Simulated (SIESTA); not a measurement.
# NbC (Niobocarbide) (Fm-3m) in SIESTA: a series of runs, part 2 of 2

SIESTA 5.4.2.

## 3. Band structure, PBE, non-collinear spin, zero start, spin-orbit coupling

The input, NbC.fdf:

```
SystemName                      Niobocarbide
SystemLabel                     NbC
NumberOfSpecies                 2
NumberOfAtoms                   2
%block ChemicalSpeciesLabel
  1  41 Nb
  2   6 C
%endblock ChemicalSpeciesLabel
%include structure.fdf

%block kgrid.MonkhorstPack
   10   0   0  0.0
    0  10   0  0.0
    0   0  10  0.0
%endblock kgrid.MonkhorstPack
XC.Functional                   GGA
XC.Authors                      PBE
PAO.BasisSize                   DZP
PAO.EnergyShift                 0.003 Ry
Mesh.Cutoff                     800 Ry
Spin                            spin-orbit
%block DM.InitSpin
    1   0.000     0.00     0.00
    2   0.000     0.00     0.00
%endblock DM.InitSpin
WriteOrbMom                     true
OccupationFunction              FD
ElectronicTemperature           0.05 eV
MaxSCFIterations                120
SCF.MustConverge                false
SCF.Mixer.Method                Pulay
SCF.Mixer.Weight                0.25
SCF.Mixer.History               8
SCF.DM.Tolerance                5.0e-05
SCF.H.Tolerance                 1.0e-03 eV
WriteForces                     true
Charge.Mulliken                 end
Charge.Hirshfeld                end
Charge.Voronoi                  end
SaveRho                         true
SaveElectrostaticPotential      true
BandLinesScale                  ReciprocalLatticeVectors
%block BandLines
    1    0.000000   0.000000   0.000000  \Gamma
   12    0.500000   0.000000   0.500000  X
    6    0.500000   0.250000   0.750000  W
    4    0.375000   0.375000   0.750000  K
   13    0.000000   0.000000   0.000000  \Gamma
   11    0.500000   0.500000   0.500000  L
    8    0.625000   0.250000   0.625000  U
    4    0.500000   0.250000   0.750000  W
    9    0.500000   0.500000   0.500000  L
    8    0.375000   0.375000   0.750000  K
    1    0.625000   0.250000   0.625000  U
    4    0.500000   0.000000   0.500000  X
%endblock BandLines
%block PAO.Basis
  Nb 5
  n=4 0 2
    3.366 0.000
  n=5 0 2
    9.205 0.000
  n=4 1 2
    3.905 0.000
  n=5 1 1
    9.205
  n=4 2 2
    7.356 0.000
%endblock PAO.Basis
```

The input, structure.fdf:

```
LatticeConstant                 1.0 Ang
%block LatticeVectors
     0.0000000000     2.2345500000     2.2345500000
     2.2345500000     0.0000000000     2.2345500000
     2.2345500000     2.2345500000     0.0000000000
%endblock LatticeVectors
AtomicCoordinatesFormat         Fractional
%block AtomicCoordinatesAndAtomicSpecies
     0.0000000000     0.0000000000     0.0000000000  1  Nb
     0.5000000000     0.5000000000     0.5000000000  2  C
%endblock AtomicCoordinatesAndAtomicSpecies
```

Potentials or basis: PseudoDojo 0.4 standard (PBE files, fully relativistic), DZP (energy shift 0.003 Ry; two zetas on semicore shells).

Run with:

```sh
$ siesta NbC.fdf > NbC.out 2>&1
```

NbC.out:

```text
Version         : 5.4.2

[... 6 lines left out ...]
 NOTE: Please see the manual for full details and compatibility measures.

reinit: Reading from file NbC.fdf

reinit: -----------------------------------------------------------------------
reinit: System Name: Niobocarbide
reinit: -----------------------------------------------------------------------
reinit: System Label: NbC
reinit: -----------------------------------------------------------------------

NOTE on units for spin output:
{S} is the spin magnetic moment, in units of the Bohr magneton,
assuming a g-factor for the electron spin of exactly 2.
The spin magnetic moment is then numerically equal to the charge inbalance,
in units of electrons, between the spin-up and -down channels.

initatom: Reading input for the pseudopotentials and atomic orbitals ----------
Species number:   1 Atomic number:   41 Label: Nb
[... 804 lines left out ...]
    2  4 2pz        0.66888   0.00000     -0.000   0.000  -0.000
    2  5 2px        0.66888   0.00000      0.000  -0.000   0.000
    2  6 2py        0.31707   0.00000      0.000   0.000  -0.000
    2  7 2pz        0.31706   0.00000      0.000  -0.000   0.000
    2  8 2px        0.31707   0.00000     -0.000   0.000  -0.000
    2  9 3Pdxy      0.03923   0.00000     -0.000  -0.000  -0.000
    2 10 3Pdyz      0.03923   0.00000      0.000   0.000   0.000
    2 11 3Pdz2      0.01632   0.00000      0.000   0.000  -0.000
    2 12 3Pdxz      0.03923   0.00000     -0.000   0.000   0.000
    2 13 3Pdx2-y2   0.01632   0.00000      0.000   0.000   0.000
    2     Total     4.94097   0.00000     -0.000  -0.000   0.000

Total              17.00000   0.00000     -0.000  -0.000   0.000

Mulliken Atomic Populations:
Atom #   charge [q] valence [e]           S      Sx [e]      Sy [e]      Sz [e]  Species
     1     0.940970   12.059030    0.000000    0.000000   -0.000000   -0.000000  Nb
     2    -0.940970    4.940970    0.000000   -0.000000   -0.000000    0.000000  C
 Total    -0.000000                0.000000   -0.000000   -0.000000   -0.000000

Hirshfeld Atomic Populations:
Atom #   charge [q] valence [e]           S      Sx [e]      Sy [e]      Sz [e]  Species
     1     0.405985   12.594015    0.000000   -0.000000   -0.000000    0.000000  Nb
     2    -0.405986    4.405986    0.000000   -0.000000   -0.000000   -0.000000  C
 Total    -0.000001                0.000000   -0.000000   -0.000000    0.000000

Voronoi Atomic Populations:
Atom #   charge [q] valence [e]           S      Sx [e]      Sy [e]      Sz [e]  Species
     1     0.640225   12.359775    0.000000   -0.000000   -0.000000    0.000000  Nb
     2    -0.640226    4.640226    0.000000   -0.000000   -0.000000   -0.000000  C
 Total    -0.000001                0.000000   -0.000000   -0.000000   -0.000000

Job completed
```

Results:

| Quantity | Value |
| --- | --- |
| Free energy | -1859.2746 eV |
| Pressure | 7.6 GPa |
| Band gap on the k mesh | none (metal or under the smearing width) |
| Net moment | 0.00 μB per cell |
| Hirshfeld charges | Nb +0.41; C -0.41 e |
| Voronoi charges | Nb +0.64; C -0.64 e |

Levels at the corners of the path, in eV from the Fermi level:
| point | band 13 | band 14 | band 15 | band 16 | band 17 | band 18 | band 19 | band 20 |
| --- | --- | --- | --- | --- | --- | --- | --- | --- |
| Γ | -1.42 | -1.42 | -1.32 | -1.32 | 0.15 | 0.15 | 0.24 | 0.24 |
| X | -3.93 | -3.93 | -1.28 | -1.28 | -1.14 | -1.14 | 1.91 | 1.91 |
| W | -4.53 | -4.53 | -4.39 | -4.39 | 1.58 | 1.58 | 1.58 | 1.58 |
| K | -4.29 | -4.29 | -3.53 | -3.53 | -0.23 | -0.23 | 2.48 | 2.48 |
| Γ | -1.42 | -1.42 | -1.32 | -1.32 | 0.15 | 0.15 | 0.24 | 0.24 |
| L | -5.22 | -5.22 | -5.19 | -5.19 | 2.07 | 2.07 | 2.08 | 2.08 |
| U | -4.29 | -4.29 | -3.53 | -3.53 | -0.23 | -0.23 | 2.48 | 2.48 |
| W | -4.53 | -4.53 | -4.39 | -4.39 | 1.58 | 1.58 | 1.58 | 1.58 |
| L | -5.22 | -5.22 | -5.19 | -5.19 | 2.07 | 2.07 | 2.08 | 2.08 |
| K | -4.29 | -4.29 | -3.53 | -3.53 | -0.23 | -0.23 | 2.48 | 2.48 |
| U | -4.29 | -4.29 | -3.53 | -3.53 | -0.23 | -0.23 | 2.48 | 2.48 |
| X | -3.93 | -3.93 | -1.28 | -1.28 | -1.14 | -1.14 | 1.91 | 1.91 |

Moments on the atoms (μB; x, y, z):
```
Nb  0.00 0.00 0.00
C   0.00 0.00 0.00
```

Caveat: Mulliken charges of long-ranged orbitals can have an unphysical sign; the basis of atomic orbitals isn't converged, which shifts pressures, moduli and gaps.
